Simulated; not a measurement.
# Match the results to the functionals

MgTe in space group F-43m was relaxed by PAW and its elastic moduli (Hill averages, relaxed ions; θ_D from sound speeds over directions) computed by all-electron LAPW, scalar-relativistic, once under each of LDA, PBEsol, r²SCAN.

```csv
quantity,A,B,C
volume (Å³/atom),33.76,32.32,33.37
cell,a = 6.464 Å,a = 6.370 Å,a = 6.439 Å
B,37.6 GPa,38.7 GPa,36.2 GPa
G,13.7 GPa,12.2 GPa,11.8 GPa
C11,48.6 GPa,48.4 GPa,45.6 GPa
C44,19.3 GPa,17.4 GPa,16.6 GPa
ν,0.338,0.357,0.353
θ_D,196 K,184 K,182 K
```

**Question.** Which column belongs to which functional?

**Answer.** A is r²SCAN, B is LDA, C is PBEsol. The volumes rise from LDA over PBEsol to r²SCAN here. LDA's overbinding makes it the smallest as a rule; the order of the other two is common but has exceptions.

Settings: (A) k mesh 8×8×8, strains of ±0.005, fixed occupations, basis error target 1 meV/atom. (B) k mesh 8×8×8, strains of ±0.003, fixed occupations, basis error target 0.5 meV/atom. (C) k mesh 6×6×6, strains of ±0.008, fixed occupations, basis error target 1 meV/atom.

Keep in mind: constants at zero field, no piezoelectric stiffening; this zinc-blende form is metastable at ambient conditions.

Wall-clock times with 2 atoms in the input: PBEsol elastic-constant run, 1.8 min; LDA elastic-constant run, 3.8 min; r2SCAN elastic-constant run, 4.4 min. They ran on one thread of Arm Neoverse V1. The times give a sense of scale, and aren't a controlled comparison. The hosts were shared, so the times are rough. The program was a development build.
